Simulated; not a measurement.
A 4-atom cell of LiHF2 (R-3m) from a materials database, relaxed with r2SCAN+rVV10, was run under altered settings. All numbers are computed, without spin polarisation but where a row says otherwise.

```xyz
4
Lattice="1.4677 0.8474 4.3645 -1.4677 0.8474 4.3645 0.0000 -1.6948 4.3645" Properties=species:S:1:pos:R:3 pbc="T T T"
Li    0.0000    0.0000    0.0000
H     0.0000    0.0000    6.5467
F     0.0000    0.0000    5.4128
F     0.0000    0.0000    7.6806
```

The base run's other keys:
```yaml
kpoints:
  mp_grid: { grid: [4, 4, 4] }
hamiltonian:
  xc: hse06
scf:
  occupations: { method: fixed }
  n_extra_bands: 5
```

It takes 12 iterations with 645 plane waves at 420 eV and 13 k points, and leaves a mean stress of +1.52 GPa. The gap over this mesh is 10.764 eV. It ran on 4 threads of Arm Neoverse N1 (shared host).

Outcomes, with energy and stress as changes against the base:
```tsv
setting	outcome	ΔF (meV/atom)	Δ mean stress (GPa)	gap on the mesh (eV)	iterations	wall time
PBE hybrid, exx coeff 0.3, omega 0.1 1/Å	converged	–	-0.7	11.697	12	6 s
PBE hybrid, exx coeff 0.05, unscreened	converged	–	+2.6	9.074	9	5.3 s
PBE hybrid, exx coeff 0.35, omega 0.3 1/Å	converged	–	-1.2	11.286	12	6.2 s
kpoints.mp_grid.grid: [8, 8, 1]	converged, warned	+36	+0.5	10.853	12	8.6 s
```
A dash marks a value that wasn't obtained or can't be compared. Stress is positive in compression. Its mean hides that meshes of lower symmetry stress the axes unequally. The base took 6 s.

- PBE hybrid, exx coeff 0.3, omega 0.1 1/Å. That is 30 % exact exchange, screened with ω = 0.1 1/Å, against HSE06's 25 % screened at 0.208 1/Å. The mean stress moves by -0.7 GPa and the gap on the mesh by +0.933 eV (to 11.697). Totals of different functionals aren't comparable. The program warns that on this mesh the truncation of the exchange isn't bounded, so part of the change can be an error of the mesh.
- PBE hybrid, exx coeff 0.05, unscreened. That is 5 % exact exchange, at all ranges, against HSE06's 25 % screened at 0.208 1/Å. The mean stress moves by +2.6 GPa and the gap on the mesh by -1.689 eV (to 9.074). Totals of different functionals aren't comparable.
- PBE hybrid, exx coeff 0.35, omega 0.3 1/Å. That is 35 % exact exchange, screened with ω = 0.3 1/Å, against HSE06's 25 % screened at 0.208 1/Å. The mean stress moves by -1.2 GPa and the gap on the mesh by +0.523 eV (to 11.286). Totals of different functionals aren't comparable.
- kpoints.mp_grid.grid: [8, 8, 1]. The free energy moves by +36 meV an atom, the mean stress by +0.5 GPa (single components by up to 1.9) and the gap on the mesh by +0.089 eV (to 10.853). The mesh breaks the crystal's symmetry, so the stress, and any force that symmetry no longer fixes, lose it too. The gap changes mostly because other points are sampled; a mesh that misses a band edge overestimates it. The mesh is too coarse. Warned: symmetry narrowed by mesh.

The stress of a hybrid is loosely converged in these runs.

The meshes of the hybrids are coarse, so their gaps aren't converged to the digits shown.
